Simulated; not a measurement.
# Property card for TaTiC2

Level of theory: DFT PBE, scalar-relativistic, plane waves, PAW.

Settings: cutoff 420 eV, Γ-centred mesh 15×15×15 on the computed 4-atom cell, Gaussian smearing of 0.10 eV; no spin polarisation.

The structure is relaxed at this level of theory with its symmetry kept. Whether it is the stable form of this composition wasn't checked.

```yaml
crystal:
  lattice:
    - [1.56086, 0.90116, 5.07873]
    - [-1.56086, 0.90116, 5.07873]
    - [0.00000, -1.80233, 5.07873]
  atoms:
    - { symbol: Ti, position: [0.50000, 0.50000, 0.50000] }
    - { symbol: Ta, position: [0.00000, 0.00000, 0.00000] }
    - { symbol: C, position: [0.75124, 0.75124, 0.75124] }
    - { symbol: C, position: [0.24876, 0.24876, 0.24876] }
```

```
Space group                                                       : R-3m (No. 166)
Volume per atom                                                   : 10.72 Å³
Formation energy from the elements' standard states (uncorrected) : -0.770 eV/atom
Kohn–Sham band gap                                                : none (metal)
Density of states at the Fermi level                              : 1.22 states/eV per cell
Löwdin character within 0.5 eV of the Fermi level                 : Ti 3d 40 %, Ta 5d 31 %, C 2p 26 %
Bulk modulus                                                      : 283 GPa
Its pressure derivative                                           : 4.1
Bader charges (e)                                                 : Ti (1 in the cell) 1.69, Ta (1 in the cell) 1.94, C (2 in the cell) -1.82
```

Spin-orbit coupling is left out, which matters for the bands of heavy elements.

Cost: 9 runs of about 16 core-minutes in all, on Intel Xeon Platinum 8175M (Skylake/Cascade Lake) (shared hosts).